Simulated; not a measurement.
Point defect: Li interstitial in BeSe

These are results of DFT PBEsol, scalar-relativistic, plane waves, PAW, not measurements. (420 eV cutoff, 2×2×2 k-mesh, shifted by half a step, Gaussian smearing of 0.01 eV, collinear spin in charge 0 alone)

Host crystal, relaxed:

```
Be Se
1.0
     0.00000    2.56436    2.56436
     2.56436    0.00000    2.56436
     2.56436    2.56436    0.00000
Be Se
1 1
Direct
  0.00000 0.00000 0.00000
  0.25000 0.25000 0.25000
```

Supercell of 32 atoms, rows in host cell vectors: -1 -1 -1; 3 -1 -1; -1 -1 3. Atoms relax at the host's cell, keeping the symmetry that the supercell leaves at the site. The cell is small, so energies carry finite-size errors of tenths of an eV. The host's Kohn–Sham gap is 2.47 eV. Atoms are taken from and returned to the elements' standard states. Charged cells are corrected for image charges with the computed static dielectric tensor (mean 7.7) and aligned with the host's potential at far atoms (alignment terms reach 0.10 eV). No band-filling term is added, and the Fermi level counts from the host's valence band top.

Defect: Li interstitial at (0.750, 0.750, 0.750) of the host cell.

What is the formation energy of the neutral defect?

1.37 eV.

Does the neutral defect carry a moment, and how do its surroundings relax?

It changes the cell's moment by 0.50 μB (a fraction, from partly filled bands). The nearest neighbours before are 4 Be at 2.22 Å, 6 Se at 2.56 Å; after relaxation the atoms near the site are 4 Be at 2.35 Å, 6 Se at 2.57 Å; the largest move is 0.12 Å.

Charges +1, 0 were computed. Which is stable where in the gap?

Among the charges computed the stable one is +1 at the valence band top and stays so across the gap. In charge 0 the extra carrier would gain by moving to a band edge of the host, so it isn't bound in the gap. In charge 0 the cell has partly filled bands: a level of the defect may be part filled, the carrier may sit in the host's bands, or levels may cross between the k points, so transitions that involve it are doubtful. Other sites of the defect weren't tried. Levels between neighbouring charges: (+1/0) 2.53 eV.

Time and hardware: 6 of the runs behind this needed 2.1 to 86 s of wall time each (median 8.4 s), on 1 to 4 threads of Arm Neoverse V1 or Arm Neoverse V2 (where recorded). Among them: PBEsol single point (32 atoms), 10 s on 4 threads; PBEsol relaxation (2 runs, 33 atoms), 19 to 86 s each on 4 threads. Launch command of the longest: `dft run input.yaml --threads 4 --pin off --max-ram 6144MiB --backend cpu --events-out ev --progress --plain --runs-dir out`. This isn't a like-for-like benchmark. Some machines were shared, and the program was a development build.
